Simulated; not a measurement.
MnRh: pressure against volume scale

Results calculated with an electronic-structure code, not measured. Periodic Kohn-Sham DFT of a crystal at fixed atoms, scaled to volume_scale times the given cell; pressure positive in compression, energy less spherical unpolarised free atoms, largest_vzz the field gradient of largest size among the nuclei.

The cell before it is scaled or strained (space group P4/mmm, No. 123):
```
MnRh
1.0
      2.7789     0.0000     0.0000
      0.0000     2.7789     0.0000
      0.0000     0.0000     3.5600
Mn Rh
1 1
Direct
  0.00000 0.00000 0.00000
  0.50000 0.50000 0.50000
```

Settings of every row: method frozen-core PAW; functional PBE; relativity scalar; k mesh 12x12x9; filling fermi-dirac; smearing width 0.05 eV; wave cutoff 420 eV; paw set soft_2.

Atom:
```
element  start moment (bohr magneton)
     Mn                             4
     Rh                             0
```

Limits: field gradient without spin-orbit coupling on heavy atoms; no gap: field gradients move with the k mesh; with one magnetic atom in the cell only parallel moments are possible.

```
row  volume scale  V (Å³/atom)  pressure (GPa)  cell moment (bohr magneton)  largest V_zz (1e21 V/m^2)
  1          0.96       13.196           7.404                        3.192                      2.989
  2          0.98       13.471           3.946                        3.325                      3.453
  3             1       13.746           0.739                        3.436                      3.802
  4          1.02       14.021          -2.263                        3.523                       4.02
  5          1.04       14.295               ?                            ?                          ?
```

Question: what pressure should row 5 give?

Worked fit of pressure. Take u = (V_r/V)^(2/3) − 1 with V_r = 13.608 Å³ an atom, which is twice the finite (Eulerian) strain; such expansions in the strain, on which the Birch-Murnaghan equation of state is built, carry the rest volume and the bulk modulus. The shown rows have u = 0.02071, 0.00677, -0.0067, -0.01973. Least squares give pressure = 2.3192 + 238.657 × u + 328.67 × u² GPa; a straight line predicts inner rows, each left out in turn, worse (root mean square 0.086 against 0.0089 GPa). The rows lie off it by 0.001, -0.004, 0.004, -0.001. The pressure vanishes at u = -0.0099, or V = 13.81 Å³ an atom, and there the bulk modulus at fixed shape and fractions is B = −V dP/dV = (2/3)(1 + u) dP/du = 153 GPa. Letting shape and atoms relax would as a rule lower it, by much in layered, chain or molecular crystals. The withheld row has u = -0.0323, so the fit gives 2.3192 + 238.657 × (-0.0323) + 328.67 × (-0.0323)² = -5.047 GPa.

The calculation gave -5.015 GPa. The fit lies 0.032 GPa (0.26 % of the column's range) below it; its largest miss of a shown row is 0.004 GPa. This row lies beyond the range of the fit.

The other values of row 5: cell moment 3.595 bohr magneton; largest V_zz 4.13 1e21 V/m^2.

Timing: 5 timed runs behind this (inputs of 2 atoms) took 16 to 53 s of wall time each (median 17 s), on one thread (processor not recorded). The program was a development build.
